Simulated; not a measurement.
Geometry optimisation: input, command and trajectory.

```yaml
crystal:
  lattice:
    - [2.6606689383, -3.1160221657, -0.0096096669]
    - [2.6606689383, 3.1160221657, -0.0096096669]
    - [-0.9654726411, 0.0, 3.9738607778]
  atoms:
    - { symbol: C, position: [0.5809599748, 0.5809599748, 0.2501070585] }
    - { symbol: S, position: [0.3188204376, 0.3188204376, 0.9880813482] }
    - { symbol: O, position: [0.7760305876, 0.7760305876, 0.4450905934] }
basis:
  ecutwfc: 500
kpoints:
  mp_grid: { grid: [6, 6, 6] }
hamiltonian:
  xc: r2scan
scf:
  occupations: { method: gaussian, width: 0.02 }
output:
  forces: true
  stress: true
  eigenvalues: true
relax:
  adjacent_minimum: "off"
  f_tol: 0.01
  max_steps: 30
  cell: { stress_tol: 0.1, fix: [volume] }
```

```bash
dft run input.yaml --threads 1 --pin off --max-ram 2560MiB --backend cpu --events-out ev --progress --plain --runs-dir out
```

All numbers below come from DFT r2SCAN, scalar-relativistic, plane waves, PAW.

The volume is held at 0.97 times that of the relaxed cell.

Of 5 frames 4 are shown, positions in Å and forces in eV/Å; the SCF threshold varies from step to step. Steps run on the plane waves of an earlier cell, with a Pulay correction in the pressure. The basis is chosen afresh for the last frame, the zero of the energies, and at times for earlier ones too; energy and pressure step there, also at an unchanged geometry.

```xyz
3
Lattice="2.6607 -3.1160 -0.0096 2.6607 3.1160 -0.0096 -0.9655 0.0000 3.9739" Properties=species:S:1:pos:R:3:forces:R:3 pbc="T T T" step=1 free_energy_over_end_meV_per_atom=4.74 pressure_GPa=2.42
C     2.8500    0.0000    0.9827   -0.3289    0.0000   -0.2989
S     0.7426    0.0000    3.9204   -0.6403    0.0000   -0.5808
O     3.6998    0.0000    1.7538    0.9693    0.0000    0.8797
3
Lattice="2.6620 -3.1133 -0.0067 2.6620 3.1133 -0.0067 -0.9616 0.0000 3.9743" Properties=species:S:1:pos:R:3:forces:R:3 pbc="T T T" step=2 free_energy_over_end_meV_per_atom=0.45 pressure_GPa=0.69
C     2.8517    0.0000    0.9855    0.1716    0.0000    0.1556
S     0.7419    0.0000    3.9182   -0.2639    0.0000   -0.2396
O     3.7097    0.0000    1.7638    0.0920    0.0000    0.0837
3
Lattice="2.6633 -3.1104 -0.0036 2.6633 3.1104 -0.0036 -0.9575 0.0000 3.9748" Properties=species:S:1:pos:R:3:forces:R:3 pbc="T T T" step=3 free_energy_over_end_meV_per_atom=0.02 pressure_GPa=0.18
C     2.8552    0.0000    0.9901    0.0762    0.0000    0.0689
S     0.7459    0.0000    3.9189   -0.0478    0.0000   -0.0429
O     3.7138    0.0000    1.7697   -0.0287    0.0000   -0.0262
3
Lattice="2.6640 -3.1088 -0.0021 2.6640 3.1088 -0.0021 -0.9555 0.0000 3.9753" Properties=species:S:1:pos:R:3:forces:R:3 pbc="T T T" step=5 free_energy_over_end_meV_per_atom=0.00 pressure_GPa=0.12
C     2.8569    0.0000    0.9921    0.0073    0.0000    0.0071
S     0.7476    0.0000    3.9215   -0.0002    0.0000   -0.0013
O     3.7159    0.0000    1.7708   -0.0071    0.0000   -0.0058
```

It took 80 s on 1 thread of Arm Neoverse V1 (shared host), peak memory 0.49 GiB.

The cell holds molecules, and r2SCAN describes their binding at middle range but leaves out its long-range dispersion part.